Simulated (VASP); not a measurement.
# Find the fault: PbTe, gap at finite temperature by one special displaced supercell

PbTe, Fm-3m (no. 225), 2 atoms in the cell. LDA, special (one-shot) thermal displacements in a supercell; PAW potentials Pb_d, Te (LDA set).

The run ends normally, but its results are wrong: gap renormalisation off by up to 46 % of the largest value.

The input:

INCAR.step1:
```
ALGO = Normal
EDIFF = 1E-8
EDIFFG = -0.001
EFERMI = MIDGAP
ENCUT = 320
GGA = CA
IBRION = 2
ISIF = 3
ISMEAR = 0
LASPH = T
LCHARG = F
LREAL = F
LWAVE = F
NELM = 100
NSW = 60
PREC = Accurate
SIGMA = 0.01
```

INCAR.step2:
```
ALGO = Normal
EDIFF = 0.001
EFERMI = MIDGAP
ENCUT = 320
GGA = CA
IBRION = 6
ISMEAR = 0
KPAR = 2
LASPH = T
LCHARG = F
LREAL = F
LWAVE = F
NELM = 100
NFREE = 2
NSW = 1
PHON_LMC = T
PHON_NSTRUCT = 0
PHON_NTLIST = 2
PHON_TLIST = 0.0 300.0
POTIM = 0.015
PREC = Accurate
SIGMA = 0.01
```

INCAR.step3:
```
ALGO = Normal
EDIFF = 1E-6
EFERMI = MIDGAP
ENCUT = 240
GGA = CA
ISMEAR = 0
LASPH = T
LCHARG = F
LREAL = F
LWAVE = F
NBANDS = 294
NCORE = 2
NELM = 100
PREC = Accurate
SIGMA = 0.01
```

KPOINTS.step1:
```
k-points
0
Gamma
  8 8 8
```

KPOINTS.step2:
```
Automatic mesh
0
Gamma
  2 2 2
  0 0 0
```

POSCAR.step1:
```
TePb
1.0
    0.0000000000      3.2310000000      3.2310000000
    3.2310000000      0.0000000000      3.2310000000
    3.2310000000      3.2310000000      0.0000000000
Pb Te
1 1
Direct
    0.0000000000      0.0000000000      0.0000000000
    0.5000000000      0.5000000000      0.5000000000
```

POSCAR.step2:
```
Pb Te
 1.0000000000000000
     0.0000000000000000    9.5549593376987918    9.5549593376987918
     9.5549593376987918    0.0000000000000000    9.5549593376987918
     9.5549593376987918    9.5549593376987918    0.0000000000000000
 Pb  Te
  27  27
Direct
  0.0000000000000000  0.0000000000000000 -0.0000000000000000
  0.0000000000000000  0.0000000000000000  0.3333333333333333
  0.0000000000000000  0.0000000000000000  0.6666666666666666
  0.0000000000000000  0.3333333333333333 -0.0000000000000000
 -0.0000000000000000  0.3333333333333333  0.3333333333333334
 -0.0000000000000001  0.3333333333333333  0.6666666666666667
  0.0000000000000000  0.6666666666666666 -0.0000000000000000
  0.0000000000000000  0.6666666666666667  0.3333333333333333
 -0.0000000000000001  0.6666666666666665  0.6666666666666667
  0.3333333333333333  0.0000000000000000 -0.0000000000000000
  0.3333333333333333 -0.0000000000000000  0.3333333333333334
  0.3333333333333333 -0.0000000000000001  0.6666666666666667
  0.3333333333333333  0.3333333333333333 -0.0000000000000000
  0.3333333333333333  0.3333333333333333  0.3333333333333333
  0.3333333333333333  0.3333333333333333  0.6666666666666667
  0.3333333333333333  0.6666666666666666 -0.0000000000000000
  0.3333333333333331  0.6666666666666665  0.3333333333333335
  0.3333333333333334  0.6666666666666666  0.6666666666666666
  0.6666666666666666  0.0000000000000000 -0.0000000000000000
  0.6666666666666667  0.0000000000000000  0.3333333333333333
  0.6666666666666665 -0.0000000000000001  0.6666666666666667
  0.6666666666666666  0.3333333333333333 -0.0000000000000000
  0.6666666666666665  0.3333333333333331  0.3333333333333335
  0.6666666666666666  0.3333333333333334  0.6666666666666666
  0.6666666666666666  0.6666666666666666 -0.0000000000000000
  0.6666666666666666  0.6666666666666666  0.3333333333333334
  0.6666666666666666  0.6666666666666666  0.6666666666666666
  0.1666666666666667  0.1666666666666667  0.1666666666666667
  0.1666666666666666  0.1666666666666666  0.4999999999999999
  0.1666666666666666  0.1666666666666666  0.8333333333333334
  0.1666666666666666  0.4999999999999999  0.1666666666666667
  0.1666666666666665  0.4999999999999999  0.5000000000000001
  0.1666666666666666  0.4999999999999999  0.8333333333333334
  0.1666666666666667  0.8333333333333334  0.1666666666666666
  0.1666666666666666  0.8333333333333334  0.4999999999999999
  0.1666666666666667  0.8333333333333333  0.8333333333333333
  0.4999999999999999  0.1666666666666666  0.1666666666666667
  0.4999999999999999  0.1666666666666665  0.5000000000000001
  0.4999999999999999  0.1666666666666666  0.8333333333333334
  0.4999999999999999  0.4999999999999999  0.1666666666666666
  0.4999999999999999  0.4999999999999999  0.4999999999999999
  0.4999999999999998  0.4999999999999998  0.8333333333333333
  0.4999999999999998  0.8333333333333333  0.1666666666666668
  0.4999999999999999  0.8333333333333334  0.4999999999999999
  0.4999999999999998  0.8333333333333333  0.8333333333333333
  0.8333333333333334  0.1666666666666667  0.1666666666666666
  0.8333333333333334  0.1666666666666666  0.4999999999999999
  0.8333333333333333  0.1666666666666667  0.8333333333333333
  0.8333333333333333  0.4999999999999999  0.1666666666666667
  0.8333333333333335  0.5000000000000000  0.4999999999999998
  0.8333333333333334  0.4999999999999999  0.8333333333333331
  0.8333333333333333  0.8333333333333333  0.1666666666666667
  0.8333333333333333  0.8333333333333333  0.5000000000000000
  0.8333333333333333  0.8333333333333333  0.8333333333333333
```

Commands (each step's output is kept before the next begins; the step before writes the POSCAR.T files):
```
cat potpaw_LDA.64/Pb_d/POTCAR potpaw_LDA.64/Te/POTCAR > POTCAR
cp INCAR.step1 INCAR
cp KPOINTS.step1 KPOINTS
cp POSCAR.step1 POSCAR
mpirun -np 8 vasp_std > vasp.out
cp CONTCAR POSCAR
cp INCAR.step2 INCAR
cp KPOINTS.step2 KPOINTS
cp POSCAR.step2 POSCAR
mpirun -np 8 vasp_std > vasp.out
cp INCAR.step3 INCAR
mpirun -np 8 vasp_std > vasp.out
cp POSCAR.T=0. POSCAR
mpirun -np 8 vasp_std > vasp.out
cp POSCAR.T=300. POSCAR
mpirun -np 8 vasp_std > vasp.out
```

## Answer

Cause: loose electronic threshold for the force constants.

Changes that mend it:
```
(step 2)
- EDIFF = 0.001
+ EDIFF = 1e-07
```

The working inputs serve as the yardstick here. Their own meshes and cutoffs needn't be converged.

Time and hardware: 3 timed runs behind this (inputs of 2 atoms) took 25 min to 5.7 h of wall time each, on 8 MPI ranks of Intel Xeon 6975P-C (Granite Rapids). Among them: LDA relaxation, 5.7 h. The hosts were shared, so the times are rough.
